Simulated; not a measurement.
Does relaxation matter for the field gradients of YCl3?

Start: an entry of the Crystallography Open Database (COD), taken as it stands.

Space group C2/m (No. 12); a = 6.9200, b = 11.9400, c = 6.4400 Å, β = 111.00°.

```
site  Wyckoff  site symmetry       x       y       z
   Y       4g              2  0.5000  0.6660  0.0000
 Cl3       4i              m  0.2110  0.0000  0.2470
 Cl5       8j              1  0.2290  0.1790  0.7600
```

One atom of each set is listed; the run and its k-mesh use a cell of 8 atoms with edges of 6.90, 6.90, 6.44 Å.

Level of theory: DFT, PBE, plane waves and PAW, scalar-relativistic, 420 eV cutoff, Γ-centred 6×6×6 k-points, Fermi–Dirac smearing 0.01 eV.

The largest force at the start is 0.43 eV/Å. Relaxing the ions at fixed cell moves them by 0.075 Å at most (atom 6, Cl) and 0.055 Å rms. End positions:

Y (0.5000, 0.6663, 0.0000)
Cl3 (0.2149, 0.0000, 0.2478)
Cl5 (0.2385, 0.1808, 0.7580)

```csv
site,moved (Å),first shell before,first shell after,V_zz before (10²¹ V/m²),η before
Y,0.004,6 Cl at 2.58–2.69 Å,6 Cl at 2.65 Å,-4.14,0.56
Cl3,0.026,"2 Y at 2.63 Å, angle 98°","2 Y at 2.65 Å, angle 97°",-4.65,0.56
Cl5,0.075,"2 Y at 2.58–2.69 Å, angle 99°","2 Y at 2.65 Å, angle 98°",-3.74,0.74
```

**Question.** How do the gradients change?

**Answer.** 

| site | V_zz after | η after | change of V_zz |
| --- | --- | --- | --- |
| Y | 1.69 | 0.23 | – |
| Cl3 | -4.36 | 0.51 | +0.29 |
| Cl5 | -4.34 | 0.53 | -0.60 |

The largest change of V_zz along a kept axis is on Cl5, from -3.74 to -4.34. The whole tensor moves most on Y, by 4.20 along its most changed direction. In per cent, |V_zz| changes by -6 to +16 on Cl (all sites that start above 0.5, bar those whose gradient vanishes or changes sign or whose main axis turns by over 40°). Where |V_zz| stays above 0.1 and the axes keep their order, η moves most on Cl5, from 0.74 to 0.53. On Y the largest principal value lies along another axis in the second run, so the two V_zz can't be compared directly.

Without spin–orbit coupling (the program notes it for Y) the gradients can shift by some per cent, and by up to a factor of two, as the program warns.

Cost: of two timed runs behind this (inputs of 8 atoms), the shorter needed 40 s of wall time and the longer 99 s, on one thread of Arm Neoverse V2. Launch command: `dft run input.yaml --threads 1 --pin off --max-ram 3072MiB --backend cpu --events-out ev --progress --plain --runs-dir out`. The hosts were shared, and the program was a development build.
